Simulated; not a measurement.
The cell is Sr4As2O (I4/mmm) from a database of computed structures; cell and atoms were relaxed with r2SCAN. Space group I4/mmm (No. 139), tetragonal; a = 4.848 Å, c = 16.356 Å in the conventional setting, 27.45 Å³ an atom. Sr is surrounded by 1 O at 2.83 Å and 5 As at 3.12–3.48 Å; Sr is surrounded by 2 O at 2.42 Å and 4 As at 3.29 Å; As is surrounded by 9 Sr at 3.12–3.48 Å; O is surrounded by 6 Sr at 2.42–2.83 Å.

4 runs of the program on this cell differ in the functional (and in the settings that go with it). Levels are in eV from each run's valence top; v1 is the last filled band, c1 the first empty one.

Run A, mean stress -0.1 GPa (compression positive):
```tsv
point	v5	v3	v1	c1	c2	c3
Γ	-0.70	-0.01	0.00	2.92	2.98	3.50
X	-1.56	-0.96	-0.90	3.25	3.73	4.54
P	-1.69	-1.06	-0.91	3.47	3.47	4.55
N	-1.91	-0.91	-0.60	4.02	4.34	4.37
M	-1.12	-0.72	-0.08	2.49	3.10	3.74
S	-1.86	-0.91	-0.57	3.90	4.17	4.41
```

Run B, mean stress 0.0 GPa (compression positive):
```tsv
point	v5	v3	v1	c1	c2	c3
Γ	-0.64	-0.01	0.00	2.03	2.19	2.52
X	-1.37	-0.81	-0.77	2.28	2.70	3.55
P	-1.46	-0.92	-0.75	2.47	2.47	3.56
N	-1.65	-0.84	-0.55	2.98	3.21	3.42
M	-0.94	-0.68	-0.06	1.56	2.20	2.58
S	-1.62	-0.84	-0.48	2.87	3.26	3.28
```

Run C, mean stress -0.1 GPa (compression positive):
```tsv
point	v5	v3	v1	c1	c2	c3
Γ	-0.68	-0.02	0.00	2.30	2.33	2.84
X	-1.50	-0.92	-0.86	2.59	3.06	3.87
P	-1.62	-1.02	-0.87	2.80	2.80	3.87
N	-1.84	-0.87	-0.57	3.34	3.66	3.71
M	-1.07	-0.70	-0.07	1.85	2.45	3.06
S	-1.79	-0.88	-0.53	3.23	3.51	3.73
```

Run D, mean stress +0.7 GPa (compression positive):
```tsv
point	v5	v3	v1	c1	c2	c3
Γ	-0.65	0.00	0.00	1.57	1.65	2.10
X	-1.37	-0.80	-0.78	1.88	2.30	3.06
P	-1.46	-0.90	-0.74	2.07	2.07	3.07
N	-1.65	-0.84	-0.56	2.55	2.78	2.96
M	-1.00	-0.70	-0.05	1.19	1.72	2.17
S	-1.63	-0.84	-0.48	2.44	2.80	2.85
```

**Question.** Match the runs to PBE, r2SCAN, HSE06, PBE0.

**Answer.** A is PBE0, B is r2SCAN, C is HSE06, D is PBE. In order of the gap: PBE 1.19, r2SCAN 1.56, HSE06 1.85, PBE0 2.49 eV.

(Simulation; spin polarisation is off.)

Spin-orbit coupling is left out.

The program warns that its thresholds are loose for a hybrid's stress.

Wall times with 7 atoms in the input: PBE relaxation, 16 s; PBE band structure, 18 s; r2SCAN single point, 25 s; r2SCAN relaxation, 58 s; PBE0 single point, 3.4 min; HSE06 single point, 3.4 min. They ran on 4 threads of Arm Neoverse V1. Launch command: `dft run input.yaml --threads 4 --pin off --max-ram 5529MiB --backend cpu --events-out ev --progress --plain --runs-dir out`. The times give a sense of scale, and aren't a controlled comparison. The hosts were shared, and the program was a development build.
